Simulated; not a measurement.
# FeGe2 (I4/mcm): a series of runs

Aim: see how the results for FeGe2 move with the level of theory and the settings. Levels: LDA, r2SCAN. Tasks: band structure.

Everything below comes from runs of the program. Logs are shortened: lines on timing, memory, paths and dates and some standing lists are left out, and cuts for length are marked.

### Step 1. The structure

The structure is tetragonal, space group I4/mcm (No. 140). Conventional cell: a = 5.919 Å, b = 5.919 Å, c = 4.903 Å, α = 90.00°, β = 90.00°, γ = 90.00°. Ge (site symmetry m2m) is surrounded by 4 Fe at 2.55 Å and 3 Ge at 2.59 to 2.92 Å. Fe (site symmetry 422) is surrounded by 2 Fe at 2.45 Å and 8 Ge at 2.55 Å.

The cell is a database's computed one.

### Step 2. Band structure, LDA, collinear spin, ferromagnetic start

Input file input.yaml:

```yaml
crystal:
  lattice:
    - [-2.9595565636, 2.9595565636, 2.45140301]
    - [2.9595565636, -2.9595565636, 2.45140301]
    - [2.9595565636, 2.9595565636, -2.45140301]
  atoms:
    - { symbol: Ge, position: [0.84510739, 0.34510739, 0.19021478] }
    - { symbol: Ge, position: [0.65489261, 0.84510739, 0.5] }
    - { symbol: Ge, position: [0.34510739, 0.15489261, 0.5] }
    - { symbol: Ge, position: [0.15489261, 0.65489261, 0.80978522] }
    - { symbol: Fe, position: [0.25, 0.25, 0.0], spin: 3.0 }
    - { symbol: Fe, position: [0.75, 0.75, 0.0], spin: 3.0 }
hamiltonian:
  xc: lda
  pseudopotentials: { kind: paw }
magnetization:
  spin_polarized: true
kpoints:
  mp_grid: { grid: [7, 7, 7] }
  band_path:
    path:
      - [[0.0, 0.0, 0.0], [0.0, 0.0, 0.5], [-0.5, 0.5, 0.5], [0.0, 0.0, 0.0], [0.4215205455, 0.4215205455, -0.4215205455], [0.25, 0.25, 0.25], [0.0, 0.5, 0.0], [-0.4215205455, 0.5784794545, 0.4215205455], [-0.5, 0.5, 0.5]]
      - [[0.0, 0.0, 0.5], [0.25, 0.25, 0.25]]
    npoints: 14
scf:
  occupations: { method: fermi_dirac, width: 0.05 }
  n_extra_bands: 15
output:
  forces: true
  stress: true
  eigenvalues: true
  fatbands: true
  write_density: true
  write_potential: true
  elf: true
  volumetric_format: npy
```

Potentials or basis: built-in PAW.

Run with:

```
dft run input.yaml --threads 2 --pin off --max-ram 5632MiB --backend cpu --events-out ev --progress --plain --runs-dir out
```

Standard output:

```text
Warning: RAYON_NUM_THREADS=2 ignored (pool sized by the plan → 2); use --threads N
scf.n_extra_bands = 15 over 44 filled bands (N_el = 88.0): the run solves 59 bands
Engine: dft, x86_64-unknown-linux-gnu
Pseudopotentials: kind: paw
Pseudopotential: Ge, paw, valence charge 14, recommended cutoff 420 eV (normal), Ge.paw
Pseudopotential: Fe, paw, valence charge 16, recommended cutoff 420 eV (normal), Fe.paw
Functional definition: SPW92
  exchange = slater_x
  correlation = pw_c
Crystal: 6 atoms, lattice volume = 85.887 Å³
Basis set: ecut = 420 eV, 1657 PW (Γ)
Bands: 59, of which v1, the nominal top of the filled ones, is band 44 counted from 1 (43 counted from 0)
Symmetry: 16 space group operations
Space group: I4/mcm (ITA 140), of the structure as read, at distance tolerance 4.4e-5 Å
Magnetic group: BNS 140.541 (UNI 1201), of the structure as read, at distance tolerance 4.4e-5 Å
k-points: 40 of 343
Non-local potential: Ge, projectors of the file, l = 0: 2, l = 1: 2, l = 2: 3, l = 3: 1
Non-local potential: Fe, projectors of the file, l = 0: 3, l = 1: 2, l = 2: 3, l = 3: 1
PAW form: soft (Blöchl's): semilocal exchange-correlation on the pseudo side does not see the compensation charge
PAW frozen core: Ge, regenerated for the run's functional, and the local potential with it (the file was generated under x = pbe(κ = 0.804, μ = 0.2195149727645171), c = pbe(β = 0.06672455060314922))
PAW frozen core: Fe, regenerated for the run's functional, and the local potential with it (the file was generated under x = pbe(κ = 0.804, μ = 0.2195149727645171), c = pbe(β = 0.06672455060314922))
PAW one-centre angular grid: Ge, 590 points (default); XC on 64 Gauss nodes
PAW one-centre angular grid: Fe, 590 points (default); XC on 64 Gauss nodes
Initial density: superposition of atomic densities (chi_scale 0.1, normalization cell)
Starting moments: Σ|m| = 6 μB on 2 of 6 sites
Initial wavefunctions: pseudopotential atomic-orbital guess
Functional: x = slater, c = lda
iter 1 solved again at ethr=2.31e-3 eV; its pass at ethr=3.10e-3 eV (dr2=2.03e0 eV) is discarded
SCF iter   1: F=—  HF=-25702.725816 eV  |F-HF|=—  |Δ(HF+E_count)|=         —  Δρ=9.98e-2 (↑9.98e-2 ↓6.48e-2)  dr2=2.04e0  dr2_m=4.93e0  M=2.701 μB ∫|m|=3.242 μB  β_m=0.30  ethr=2.31e-3  ⟨swp⟩=1.6  Hψ=20501  notcnv=0
Mixer restart at iter 1: flushing history
preconditioner: auto → Kerker (q_TF=auto, 2.739 Å⁻¹)  [metal: Δε(μ)=0.008 eV  Ē_g=20.112 eV  σ=0.050 eV  W_gap=0.04  n_scr=34 (ndim 8)  ℏωp=34.0 eV  f_vac=0.000  D(μ)=2.89/eV (n_scr^D=16)]
spin=Collinear: Kerker preconditioning applied to the charge; magnetization (m = ρ↑ − ρ↓) channel mixes plain (no charge-response kernel on spin).
SCF iter   2: F=—  HF=-25702.134649 eV  |F-HF|=—  |Δ(HF+E_count)|=   5.91e-1  Δρ=6.16e-2 (↑5.53e-2 ↓6.16e-2)  dr2=1.66e0  dr2_m=2.51e0  M=2.629 μB ∫|m|=3.172 μB  β_m=0.59  ethr=2.31e-3  ⟨swp⟩=2.0  Hψ=6102  notcnv=0
SCF iter   3: F=—  HF=-25703.900934 eV  |F-HF|=—  |Δ(HF+E_count)|=    1.77e0  Δρ=3.44e-2 (↑3.44e-2 ↓2.86e-2)  dr2=8.96e-1  dr2_m=6.75e-1  M=2.230 μB ∫|m|=2.723 μB  β_m=0.80  ethr=1.89e-3  ⟨swp⟩=2.8  Hψ=8744  notcnv=0  defer=279
SCF iter   4: F=—  HF=-25703.629070 eV  |F-HF|=—  |Δ(HF+E_count)|=   2.72e-1  Δρ=1.14e-2 (↑1.14e-2 ↓6.64e-3)  dr2=4.83e-1  dr2_m=7.06e-3  M=2.017 μB ∫|m|=2.458 μB  β_m=0.77  ethr=1.02e-3  ⟨swp⟩=2.3  Hψ=7897  notcnv=0  defer=397
SCF iter   5: F=—  HF=-25703.548537 eV  |F-HF|=—  |Δ(HF+E_count)|=   8.05e-2  Δρ=1.49e-2 (↑3.21e-3 ↓1.49e-2)  dr2=2.01e-1  dr2_m=3.38e-2  M=2.150 μB ∫|m|=2.584 μB  β_m=0.88  ethr=5.49e-4  ⟨swp⟩=2.3  Hψ=7217  notcnv=0  defer=385
SCF iter   6: F=—  HF=-25703.614909 eV  |F-HF|=—  |Δ(HF+E_count)|=   6.64e-2  Δρ=6.98e-3 (↑2.14e-3 ↓6.98e-3)  dr2=5.18e-2  dr2_m=5.77e-3  M=2.200 μB ∫|m|=2.660 μB  β_m=0.94  ethr=2.29e-4  ⟨swp⟩=3.0  Hψ=8616  notcnv=0  defer=381
SCF iter   7: F=—  HF=-25703.629201 eV  |F-HF|=—  |Δ(HF+E_count)|=   1.43e-2  Δρ=4.75e-3 (↑1.69e-3 ↓4.75e-3)  dr2=3.75e-2  dr2_m=2.03e-3  M=2.225 μB ∫|m|=2.709 μB  β_m=0.86  ethr=5.88e-5  ⟨swp⟩=2.0  Hψ=9058  notcnv=0  defer=376
SCF iter   8: F=—  HF=-25703.624876 eV  |F-HF|=—  |Δ(HF+E_count)|=   4.33e-3  Δρ=1.65e-3 (↑8.97e-4 ↓1.65e-3)  dr2=6.04e-3  dr2_m=1.23e-4  M=2.236 μB ∫|m|=2.720 μB  β_m=0.93  ethr=4.27e-5  ⟨swp⟩=2.0  Hψ=5689  notcnv=0  defer=371
SCF iter   9: F=—  HF=-25703.624415 eV  |F-HF|=—  |Δ(HF+E_count)|=   4.61e-4  Δρ=7.29e-4 (↑3.17e-4 ↓7.29e-4)  dr2=1.06e-3  dr2_m=3.66e-5  M=2.237 μB ∫|m|=2.721 μB  β_m=0.90  ethr=6.86e-6  ⟨swp⟩=1.1  Hψ=4744  notcnv=0  defer=373
SCF iter  10: F=—  HF=-25703.624300 eV  |F-HF|=—  |Δ(HF+E_count)|=   1.15e-4  Δρ=1.72e-4 (↑6.26e-5 ↓1.72e-4)  dr2=5.36e-5  dr2_m=2.54e-6  M=2.239 μB ∫|m|=2.721 μB  β_m=0.95  ethr=1.21e-6  ⟨swp⟩=1.8  Hψ=4957  notcnv=0  defer=376
SCF iter  11: F=—  HF=-25703.624295 eV  |F-HF|=—  |Δ(HF+E_count)|=   4.58e-6  Δρ=5.80e-6 (↑5.80e-6 ↓3.40e-6)  dr2=8.94e-8  dr2_m=2.27e-9  M=2.239 μB ∫|m|=2.721 μB  β_m=0.97  ethr=6.09e-8  ⟨swp⟩=2.0  Hψ=5410  notcnv=0  defer=376
SCF iter  12: F=—  HF=-25703.624295 eV  |F-HF|=—  |Δ(HF+E_count)|=   1.01e-7  Δρ=5.82e-6 (↑5.82e-6 ↓5.18e-6)  dr2=1.11e-7  dr2_m=1.11e-10  M=2.239 μB ∫|m|=2.721 μB  β_m=0.97  ethr=1.02e-10  ⟨swp⟩=2.1  Hψ=8062  notcnv=0  defer=376
SCF iter  13: F=—  HF=-25703.624295 eV  |F-HF|=—  |Δ(HF+E_count)|=   2.92e-9  Δρ=3.84e-6 (↑1.95e-6 ↓3.84e-6)  dr2=2.58e-8  dr2_m=7.88e-10  M=2.239 μB ∫|m|=2.721 μB  β_m=0.76  ethr=1.02e-10  ⟨swp⟩=2.0  Hψ=6619  notcnv=0  defer=376
SCF iter  14: F=-25703.624295 eV  HF=-25703.624295 eV  |F-HF|=3.83e-8  |Δ(HF+E_count)|=  2.69e-10  Δρ=4.13e-6 (↑2.27e-6 ↓4.13e-6)  dr2=3.95e-8  dr2_m=7.40e-10  M=2.239 μB ∫|m|=2.721 μB  ethr=2.93e-11  ⟨swp⟩=10.5  Hψ=26226  notcnv=0
SCF 1 converged in 14 iterations: F = -25703.624295 eV  dr2 = 3.95e-8
NSCF: frozen V_eff on 128 k-points
SCF converged after 14 iterations
Magnetization: 2.2392 μB (45.1196 up, 42.8804 down)
Absolute magnetization: 2.7230 μB (∫|ρ↑−ρ↓|, with the PAW one-centre terms)
Spin contamination: 0.0836 ħ² per cell (⟨S²⟩ above its minimum at these occupations)
Per-site moments (μB) at R_I (Å): [(-0.03269063479850747, 1.0529388951644538), (-0.03269063479850674, 1.0529388951644538), (-0.03269063479850709, 1.0529388951644538), (-0.032690634798507034, 1.0529388951644536), (1.2131443906180857, 1.011203741625), (1.2131443906180859, 1.011203741625)]
Free energy (F): -25703.624295 eV
Harris-Foulkes:  -25703.624295 eV  (|F-HF|=3.83e-8)
Internal energy: -25703.597759 eV  (E = F + TS)
E sigma→0 (E₀):  -25703.611027 eV
Entropy (-TS):   -0.026536 eV (-4.423 meV/atom)
Fermi energy:    14.752386 eV
--- Per-component energies (eV) ---
  E_band       = -798.494585
  E_kinetic    = 1160.061873
  E_local      = -12732.813182  (includes V_loc(G=0)·N_el)
  E_nonlocal   = 2125.851117
  E_hartree    = 5538.664040
  E_xc         = -539.874863
  E_vxc        = -569.959808  (∫ρ·V_xc dr)
  E_paw        = -10373.101256  (= ΣΔE_a)
  E_vpaw       = -1858.948618  (= ΣTr[D̂ρ^β])
  E_aug_tail   = 0.002453  (compensation charges beyond the density's cutoff)
  E_ewald      = -10890.824319
  E_core_change = 8.436376  (= ΣΔE_core)
  E_smearing   = -0.026536  (= −TS)
  E_closure    = -0.000000  (closes the sum)
  Σ components = -25703.624295   (vs F -25703.624295, Δ=0.00e0)
--- Forces (eV/Å), atoms counted from 1 ---
  atom   1  Ge    -0.15690163    -0.15690163     0.00000000
  atom   2  Ge    -0.15690163     0.15690163     0.00000000
  atom   3  Ge     0.15690163    -0.15690163     0.00000000
  atom   4  Ge     0.15690163     0.15690163     0.00000000
  atom   5  Fe    -0.00000000    -0.00000000     0.00000000
  atom   6  Fe    -0.00000000    -0.00000000     0.00000000
  max |Σ_I F_I| component: 7.63e-17 eV/Å
--- Stress (GPa, compression-positive) ---
      -10.568328      -0.000000      -0.000000
       -0.000000     -10.568328       0.000000
       -0.000000      -0.000000      -7.595201
  P = ⅓ Tr σ = -9.5773 GPa (-95.773 kbar)
--- Band table (eV; the first three rows and the last of 80) ---
  k-point 0 ↑: bands = ["-72.0351", "-71.9972", "-38.8530", "-38.5482", "-38.3972", "-38.3972", "-38.3639", "-38.3639", "-10.0418", "-10.0273", "-10.0208", "-10.0050", "-9.9923", "-9.9923", "-9.9869", "-9.9869", "-9.9619", "-9.9461", "-9.9364", "-9.9364", "-9.9352", "-9.9177", "-9.9128", "-9.9128", "-9.9097", "-9.8728", "-9.8728", "-9.8725", "1.2368", "7.2596", "8.2652", "8.2652", "10.5714", "10.5714", "10.7692", "10.8153", "11.4488", "12.1057", "12.3899", "12.3899", "12.5435", "12.9004", "13.3629", "13.5666", "13.8651", "13.8651", "14.9671", "14.9671", "15.2204", "15.3183", "19.2006", "20.0721", "20.0947", "20.0947", "21.6174", "23.0377", "25.9069", "25.9069", "28.6503"]
  k-point 1 ↑: bands = ["-72.0351", "-71.9972", "-38.8530", "-38.5482", "-38.3973", "-38.3972", "-38.3639", "-38.3638", "-10.0457", "-10.0320", "-10.0307", "-10.0020", "-9.9910", "-9.9893", "-9.9872", "-9.9799", "-9.9561", "-9.9434", "-9.9431", "-9.9412", "-9.9250", "-9.9167", "-9.9152", "-9.9148", "-9.9083", "-9.8824", "-9.8716", "-9.8639", "1.4080", "6.7971", "7.8434", "8.3255", "10.0016", "10.6118", "11.1345", "11.2585", "11.4875", "11.7689", "12.1782", "12.4200", "12.6002", "13.0105", "13.4020", "13.8462", "13.8550", "14.3181", "14.9038", "15.5841", "15.6451", "15.6630", "18.4801", "19.0610", "19.3729", "21.6754", "22.8258", "22.8285", "24.6948", "25.8372", "27.3877"]
  k-point 2 ↑: bands = ["-72.0351", "-71.9972", "-38.8531", "-38.5482", "-38.3977", "-38.3971", "-38.3639", "-38.3637", "-10.0561", "-10.0457", "-10.0344", "-9.9944", "-9.9902", "-9.9874", "-9.9833", "-9.9709", "-9.9548", "-9.9514", "-9.9488", "-9.9312", "-9.9234", "-9.9200", "-9.9121", "-9.9105", "-9.9053", "-9.8888", "-9.8681", "-9.8607", "1.9108", "5.5196", "7.3944", "8.4779", "10.1698", "10.6894", "10.7111", "11.0732", "11.6530", "11.6833", "12.1467", "12.3905", "12.8287", "13.0407", "13.3997", "13.8073", "13.8604", "15.2335", "15.3478", "16.1438", "16.7914", "16.7924", "17.9147", "18.6309", "19.9925", "21.3606", "21.9257", "22.0820", "25.5547", "25.9116", "26.5786"]
  k-point 39 ↓: bands = ["-70.6875", "-70.6482", "-37.3738", "-37.1854", "-37.1854", "-37.1494", "-37.1494", "-37.0498", "-10.0725", "-10.0701", "-10.0665", "-10.0237", "-9.9845", "-9.9818", "-9.9729", "-9.9722", "-9.9649", "-9.9580", "-9.9572", "-9.9280", "-9.9225", "-9.9222", "-9.9147", "-9.9137", "-9.9094", "-9.9024", "-9.8770", "-9.8764", "4.0236", "5.1691", "5.5663", "6.5985", "8.4312", "8.5540", "11.3500", "11.5602", "12.6894", "12.7691", "13.3991", "14.1175", "14.1408", "14.9773", "15.1578", "15.1614", "15.5425", "15.9597", "16.9953", "17.6270", "18.4409", "18.7179", "19.0913", "19.8603", "20.3268", "21.1747", "22.1692", "24.0366", "24.3001", "24.8737", "25.1608"]
```

It took 23 s on 2 threads of Intel Xeon 6975P-C (Granite Rapids), shared host; peak memory 0.83 GiB.

Results:

| Quantity | Value |
| --- | --- |
| Free energy | -25703.6243 eV |
| Pressure | -9.6 GPa |
| Largest force | 0.222 eV/Å |
| Band gap on the k mesh | none (metal or under the smearing width) |
| Net moment | 2.24 μB per cell |
| Absolute moment | 2.72 μB per cell |
| Site moments | Ge -0.03; Fe +1.21 μB |

Forces on the atoms (eV/Å):
```
Ge  -0.157 -0.157  0.000
Ge  -0.157  0.157  0.000
Ge   0.157 -0.157  0.000
Ge   0.157  0.157  0.000
Fe   0.000  0.000  0.000
Fe   0.000  0.000  0.000
```

Stress tensor (GPa, compression positive):
```
-10.57   0.00   0.00
  0.00 -10.57   0.00
  0.00   0.00  -7.60
```

Levels at the corners of the path, in eV from the Fermi level:
Spin up:
| point | band 42 | band 43 | band 44 | band 45 | band 46 | band 47 | band 48 | band 49 |
| --- | --- | --- | --- | --- | --- | --- | --- | --- |
| Γ | -1.85 | -1.39 | -1.19 | -0.89 | -0.89 | 0.21 | 0.21 | 0.47 |
| X | -1.80 | -1.36 | -0.98 | -0.89 | 0.77 | 1.27 | 1.31 | 2.66 |
| M | -0.97 | -0.97 | -0.02 | 0.50 | 1.24 | 2.71 | 2.71 | 3.06 |
| Γ | -1.85 | -1.39 | -1.19 | -0.89 | -0.89 | 0.21 | 0.21 | 0.47 |
| Z | -1.07 | -1.07 | 0.18 | 0.39 | 0.72 | 1.32 | 1.32 | 3.80 |
| P | -1.86 | -1.09 | -1.09 | 0.82 | 0.82 | 1.34 | 1.34 | 3.04 |
| N | -1.51 | -1.05 | -1.05 | 0.27 | 0.27 | 1.86 | 1.86 | 3.21 |
| Z1 | -1.07 | -1.07 | 0.18 | 0.39 | 0.72 | 1.32 | 1.32 | 3.80 |
| M | -0.97 | -0.97 | -0.02 | 0.50 | 1.24 | 2.71 | 2.71 | 3.06 |
| X | -1.80 | -1.36 | -0.98 | -0.89 | 0.77 | 1.27 | 1.31 | 2.66 |
| P | -1.86 | -1.09 | -1.09 | 0.82 | 0.82 | 1.34 | 1.34 | 3.04 |
Spin down:
| point | band 39 | band 40 | band 41 | band 42 | band 43 | band 44 | band 45 | band 46 | band 47 | band 48 |
| --- | --- | --- | --- | --- | --- | --- | --- | --- | --- | --- |
| Γ | -2.36 | -2.01 | -1.77 | -1.75 | -0.45 | -0.43 | 0.52 | 0.52 | 1.11 | 1.12 |
| X | -2.02 | -1.83 | -1.20 | -1.05 | -0.45 | 0.40 | 0.53 | 1.42 | 1.73 | 2.14 |
| M | -1.32 | -0.64 | -0.54 | 0.12 | 0.40 | 0.40 | 1.27 | 1.43 | 2.75 | 2.75 |
| Γ | -2.36 | -2.01 | -1.77 | -1.75 | -0.45 | -0.43 | 0.52 | 0.52 | 1.11 | 1.12 |
| Z | -1.30 | -0.61 | -0.47 | 0.28 | 0.28 | 0.52 | 0.73 | 1.32 | 1.66 | 1.66 |
| P | -1.89 | -1.89 | -1.01 | -1.01 | -0.45 | -0.45 | 1.43 | 1.43 | 2.02 | 2.02 |
| N | -1.54 | -1.54 | -0.69 | -0.69 | 0.00 | 0.00 | 0.86 | 0.86 | 2.15 | 2.15 |
| Z1 | -1.30 | -0.61 | -0.47 | 0.28 | 0.28 | 0.52 | 0.73 | 1.32 | 1.66 | 1.66 |
| M | -1.32 | -0.64 | -0.54 | 0.12 | 0.40 | 0.40 | 1.27 | 1.43 | 2.75 | 2.75 |
| X | -2.02 | -1.83 | -1.20 | -1.05 | -0.45 | 0.40 | 0.53 | 1.42 | 1.73 | 2.14 |
| P | -1.89 | -1.89 | -1.01 | -1.01 | -0.45 | -0.45 | 1.43 | 1.43 | 2.02 | 2.02 |

Caveat: the PAW data sets come from PBE, with cores solved anew for the run's functional, which leaves a small shift of forces and pressure.

[end of part 1 of 2]
